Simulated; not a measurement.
**CdO: do energies and stresses tell the same story?**

The calculation used DFT PBE, scalar-relativistic, plane waves, PAW.

Settings: cutoff 420 eV, Γ-centred mesh 15×15×8 on the computed 4-atom cell, Gaussian smearing of 0.10 eV; no spin polarisation.

Relaxed cell: P6_3mc, a = 3.670 Å, b = 3.670 Å, c = 5.795 Å, α = 90.00°, β = 90.00°, γ = 120.00°, 4 atoms in the primitive cell. This wurtzite form isn't the usual stable structure of the compound.

Energies at zero smearing and pressures from the stress tensor, at volumes with shape and atoms relaxed:
```
V (Å³/atom) E − E(first) (meV/atom) P (GPa)
     16.395                     0.00     2.92
     16.902                    -4.52     0.00
     17.409                    -0.45    -2.52
     17.916                    10.99    -4.66
     18.592                    35.84    -7.02
```

Problem. Check P = −dE/dV between neighbouring volumes, and get the bulk modulus from the pressures alone.

Solution. With 1 eV/Å³ = 160.2 GPa:
```tsv
middle V (Å³/atom)	−ΔE/ΔV (GPa)	mean P (GPa)
16.648	1.428	1.460
17.155	-1.286	-1.259
17.662	-3.615	-3.591
18.254	-5.889	-5.842
```

The two differ by 0.05 GPa at most. The mean of two end pressures misses the average over a step by about ΔV² P″/12, up to 0.04 GPa here; with that taken off 0.01 GPa remains. Around V = 16.902 Å³/atom, the two neighbours give B = −V ΔP/ΔV = 16.902 × 5.44 / 1.014 = 90.6 GPa, against B0 = 90.5 GPa from the Birch–Murnaghan fit of the energies.

Wall times with 4 atoms in the input, where recorded: PBE cell relaxation, 58 s on 4 threads of Intel Xeon Platinum 8259CL (Skylake/Cascade Lake); PBE fixed-volume relaxation (4 runs), 99 s to 4.7 min each on one thread of Arm Neoverse N1; PBE single point, 3.9 min on one thread of Arm Neoverse N1. The times give a sense of scale, and aren't a controlled comparison. The hosts were shared, and the program was a development build.
